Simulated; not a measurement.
The system is NbRh.

```
Rh Nb
1.0
     2.84200    0.00000    0.00000
     0.00000    2.84200    0.00000
     0.00000    0.00000    3.80900
Rh Nb
1 1
Direct
  0.50000 0.50000 0.50000
  0.00000 0.00000 0.00000
```

Base run:

* Program: an electronic-structure code
* Functional: BLYP
* Potentials or basis: built-in PAW
* Cutoff: 420 eV (not typed: the program's choice for these potentials)
* k mesh: 9 × 9 × 7
* Occupations: fermi-dirac, width 0.05 eV
* Spin: no spin polarisation

Its results: band gap on the k mesh none (metal or under the smearing width); pressure 17.2 GPa.

Q: The run is repeated on the same cell with these changes: functional from BLYP to r2SCAN; cutoff from 420 eV (not typed: the program's choice for these potentials) to 500 eV (not typed: the program's choice for these potentials). What comes out?

A: Band gap on the k mesh none (metal or under the smearing width); pressure 3.6 GPa.

Caveats: the PAW data sets come from PBE, with cores solved anew for the run's functional, which leaves a small shift of forces and pressure; so large a pressure means that the cell lies far from this level's equilibrium, or that cutoff or potentials fall short (some runs).

Wall-clock times with 2 atoms in the input: BLYP band structure, 2.1 s; r2SCAN band structure, 5.9 s. They ran on 2 threads of Arm Neoverse V1. The times give a sense of scale, and aren't a controlled comparison. The hosts were shared, so the times are rough. The program was a development build.
